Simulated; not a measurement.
Space group Cmcm (No. 63). a = 3.976 Å, b = 10.198 Å, c = 5.671 Å, α = 90.00°, β = 90.00°, γ = 90.00°
| atom | site | symmetry | x | y | z |
| --- | --- | --- | --- | --- | --- |
| Y | 4c | m2m | 0.0000 | 0.3047 | 0.2500 |
| Al | 4a | 2/m.. | 0.0000 | 0.0000 | 0.0000 |
| Si | 4c | m2m | 0.5000 | 0.0990 | 0.2500 |

Equation of state of this YAlSi structure (not necessarily the ground state), with shape and atoms relaxed at each volume where symmetry leaves them free. It has no gap at any of these volumes. Theory: DFT PBEsol, scalar-relativistic, plane waves, PAW.

Cutoff 420 eV; k points 10×10×6 on the computed 6-atom cell (Γ-centred); Gaussian smearing, width 0.10 eV; no spin polarisation.

```tsv
V (Å³/atom)	E − E(largest V) (meV/atom)	P (GPa)
16.863	52.38	15.61
17.438	5.36	10.75
18.013	-25.53	6.59
18.588	-42.63	3.03
19.163	-47.89	-0.02
19.738	-43.02	-2.64
20.312	-29.46	-4.87
21.079	0.00	-7.36
```

Q: Fit a third-order Birch–Murnaghan equation to E(V).

A: V0 = 19.16 Å³/atom, B0 = 94 GPa, B0' = 4.1.

Wall-clock times with 6 atoms in the input, where recorded: PBEsol cell relaxation, 25 s on one thread of AMD EPYC 9R45 (Zen 5); PBEsol fixed-volume relaxation (4 runs), 87 to 96 s each on one thread of Arm Neoverse V1. Each time covers all that its run computed. The hosts were shared, and the program was a development build.
